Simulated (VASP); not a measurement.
The system is TePtSe.

```xyz
3
Lattice="3.9077 0.0000 0.0000 -1.9538 3.3841 0.0000 0.0000 0.0000 5.3424" Properties=species:S:1:pos:R:3 pbc="T T T"
Pt    0.0000    2.2561    5.3023
Te    0.0000    0.0000    1.3496
Se    1.9538    1.1280    4.0330
```

The cell comes from a database or a generator and needn't be the stable form of this composition.

- Program: VASP 6.6.1
- Task: single point
- Functional: PBEsol
- Potentials or basis: VASP PAW PBE potentials, release 64 (Pt, Te, Se)
- Cutoff: 520 eV
- k mesh: 8 × 8 × 5
- Occupations: fermi-dirac, width 0.05 eV
- Spin: no spin polarisation

On this cell: pressure -2.4 GPa; largest force 0.100 eV/Å; band gap on the k mesh none (metal or under the smearing width).

The same run follows on a disturbed copy (atoms moved at random, drawn with an rms of 0.05 Å):

```
Pt Te Se
1.0
     3.90767    0.00000    0.00000
    -1.95383    3.38414    0.00000
     0.00000    0.00000    5.34241
Pt Te Se
1 1 1
Direct
  0.32149 0.66288 0.99480
  0.00595 0.01340 0.25377
  0.66922 0.32918 0.75093
```

**Question.** What does the disturbed cell give?

**Answer.** The energy (extrapolated to zero smearing) moves by +10.5 meV/atom; pressure -2.8 GPa; largest force 0.742 eV/Å; band gap on the k mesh none (metal or under the smearing width).

Forces on the atoms (eV/Å):
```
Pt   0.497  0.429 -0.346
Te  -0.227 -0.426  0.034
Se  -0.270 -0.002  0.312
```

Stress tensor (GPa, compression positive):
```
-3.05 -0.11  0.06
-0.11 -1.66 -1.28
 0.06 -1.28 -3.60
```

Caveats: the PAW data sets were made with another functional, which shifts forces and pressure a little.

Cost: of two timed runs behind this (PBEsol single point; inputs of 3 atoms), the shorter took 34 s of wall time and the longer 2.2 min, on one MPI rank of Intel Xeon Platinum 8488C (Sapphire Rapids). Launch command: `mpirun -np 1 vasp_std > vasp.out`. The hosts were shared with other jobs, which can slow a run.
